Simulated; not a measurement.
InCo3N: the effect of functional

InCo3N:

```
CELL_PARAMETERS angstrom
3.82710 0.00000 0.00000
0.00000 3.82710 0.00000
0.00000 0.00000 3.82710
ATOMIC_POSITIONS crystal
In 0.00000 0.00000 0.00000
Co 0.00000 0.50000 0.50000
Co 0.50000 0.00000 0.50000
Co 0.50000 0.50000 0.00000
N 0.50000 0.50000 0.50000
```

The cell comes from a database or a generator and needn't be the stable form of this composition.

Alike in all runs:

| Property | Result |
| --- | --- |
| Program | unnamed code |
| Task | band structure |
| Potentials or basis | built-in PAW |
| k mesh | 5 × 5 × 5 |
| Occupations | fermi-dirac, width 0.05 eV |
| Spin | collinear spin, ferromagnetic start |
| Starting moments | [0.0, 2.0, 2.0, 2.0, 0.0] μB |

| functional | cutoff | pressure (GPa) | moment (μB) |
| --- | --- | --- | --- |
| LDA | 420 eV (not typed: the program's choice for these potentials) | -13.4 | 2.31 |
| PBEsol | 420 eV (not typed: the program's choice for these potentials) | -6.1 | 2.62 |
| RPBE | 420 eV (not typed: the program's choice for these potentials) | 8.8 | 2.91 |
| revPBE | 420 eV (not typed: the program's choice for these potentials) | 7.3 | 2.87 |
| BLYP | 420 eV (not typed: the program's choice for these potentials) | ? | ? |
| r2SCAN | 500 eV (not typed: the program's choice for these potentials) | -0.8 | 3.35 |

**Question.** What does the run with functional BLYP give?

**Answer.** Pressure 12.8 GPa; moment 2.64 μB.

Caveats: the PAW data sets come from PBE, with cores solved anew for the run's functional, which leaves a small shift of forces and pressure; the magnetic or orbital state may not be the lowest (some runs).

Runs at the PBE level aren't shown here.

Wall time of the runs with 5 atoms in the input: RPBE band structure, 11 s; BLYP band structure, 11 s; PBEsol band structure, 11 s; revPBE band structure, 15 s; LDA band structure, 15 s; r2SCAN band structure, 28 s. They ran on 2 threads of Arm Neoverse V1. Launch command: `dft run input.yaml --threads 2 --pin off --max-ram 5632MiB --backend cpu --events-out ev --progress --plain --runs-dir out`. The times give a sense of scale, and aren't a controlled comparison. The hosts were shared, so the times are rough. The program was a development build.
